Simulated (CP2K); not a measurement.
Crystal: ZrSeS.

```xyz
3
Lattice="3.7500 0.0000 0.0000 -1.8750 3.2476 0.0000 0.0000 0.0000 6.2348" Properties=species:S:1:pos:R:3 pbc="T T T"
Zr    0.0000    0.0000    0.0780
Se    1.8750    1.0825    4.6972
S     0.0000    2.1651    1.4596
```

The cell comes from a database or a generator and needn't be the stable form of this composition.

Base run:

- Program: CP2K 2026.2
- Functional: PBEsol
- Potentials or basis: POTENTIAL_UZH Zr GTH-PBE-q12, Se GTH-PBE-q6, S GTH-PBE-q6; TZVP-MOLOPT-PBE-GTH basis
- Density cutoff: 6123 eV
- k mesh: 8 × 8 × 5
- Occupations: fermi-dirac, width 0.0259 eV
- Spin: no spin polarisation

Its results: band gap on the k mesh 0.63 eV, indirect (least direct gap 1.22 eV).

Q: The run is repeated on the same cell with these changes: functional from PBEsol to TB-mBJ; density cutoff from 6123 eV to 9524 eV; cutoff of the grids from 450 Ry to 700 Ry. What comes out?

A: Band gap on the k mesh 0.78 eV, indirect (least direct gap 1.30 eV).

Caveats: the basis of atomic orbitals isn't converged, which shifts pressures, moduli and gaps; this is a model potential without an energy functional, so only levels have meaning (some runs).

Wall times with 3 atoms in the input: PBEsol band structure, 27 s; TB-mBJ band structure, 88 s. They ran on 2 threads of Arm Neoverse V2. Launch command: `OMP_NUM_THREADS=2 cp2k.psmp -i zrses_bands.inp -o zrses_bands.out`. The times give a sense of scale, and aren't a controlled comparison. The hosts were shared with other jobs, which can slow a run.
